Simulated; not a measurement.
**Relaxing Ta3N5**

Level of theory: DFT PBE, scalar-relativistic, plane waves, PAW. Cutoff 420 eV, Γ-centred k mesh, Gaussian smearing, no spin polarisation in the final step.

The start is a database structure of Ta3N5, space group Cmcm (No. 63).

```
Ta N
1.0
     1.94310   -5.10590    0.00000
     1.94310    5.10590    0.00000
     0.00000    0.00000   10.26240
Ta N
6 10
Direct
  0.80290 0.19710 0.75000
  0.19710 0.80290 0.25000
  0.86545 0.13455 0.05906
  0.13455 0.86545 0.55906
  0.13455 0.86545 0.94094
  0.86545 0.13455 0.44094
  0.23678 0.76322 0.75000
  0.76322 0.23678 0.25000
  0.95299 0.04701 0.61949
  0.04701 0.95299 0.11949
  0.04701 0.95299 0.38051
  0.95299 0.04701 0.88051
  0.69138 0.30862 0.57378
  0.30862 0.69138 0.07378
  0.30862 0.69138 0.42622
  0.69138 0.30862 0.92622
```

Steps on the 6×6×2 mesh (16 atoms). 4 of 5 steps are shown, and the free energy counts from the last. Trial steps that were taken back and renewals of the plane-wave basis can be among the rows.

```
step  ΔF (meV/atom) V (Å³/atom) P (GPa) largest force component (eV/Å)
   1            4.7        12.73     5.34                           0.147
   2            1.5        13.06    -1.36                           0.104
   3            0.9        12.99    -0.11                           0.074
   5            0.0        12.99     0.15                           0.030
```

A final relaxation ran on a 8×8×4 mesh. The relaxed crystal, Cmcm (No. 63):

Space group Cmcm (No. 63). a = 3.902 Å, b = 10.305 Å, c = 10.339 Å, α = 90.00°, β = 90.00°, γ = 90.00°
```json
{"atom": "Ta", "site": "4c", "symmetry": "m2m", "x": "0.0000", "y": "0.1978", "z": "0.2500"}
{"atom": "Ta", "site": "8f", "symmetry": "m..", "x": "0.0000", "y": "0.1334", "z": "0.5595"}
{"atom": "N", "site": "4c", "symmetry": "m2m", "x": "0.5000", "y": "0.2633", "z": "0.2500"}
{"atom": "N", "site": "8f", "symmetry": "m..", "x": "0.0000", "y": "0.0469", "z": "0.1193"}
{"atom": "N", "site": "8f", "symmetry": "m..", "x": "0.0000", "y": "0.3086", "z": "0.0739"}
```

```yaml
Volume_per_atom: 12.99 Å³
Density: 9.79 g/cm³
Energy_over_the_elements: -1.039 eV/atom
Gap_on_the_8×8×4_mesh: 1.25 eV
```

The zero of energy is the elements' standard structures at the same level (N₂ as a molecule); no fitted shifts are applied.

The final run used a 8×8×4 mesh on its 16-atom cell and 0.02 eV smearing. Spin–orbit coupling is left out.

A structure relaxed within its symmetry needn't be a true minimum.

Cost: 3 runs of about 11 core-minutes in all, on Intel Xeon Platinum 8259CL (Skylake/Cascade Lake) (shared hosts).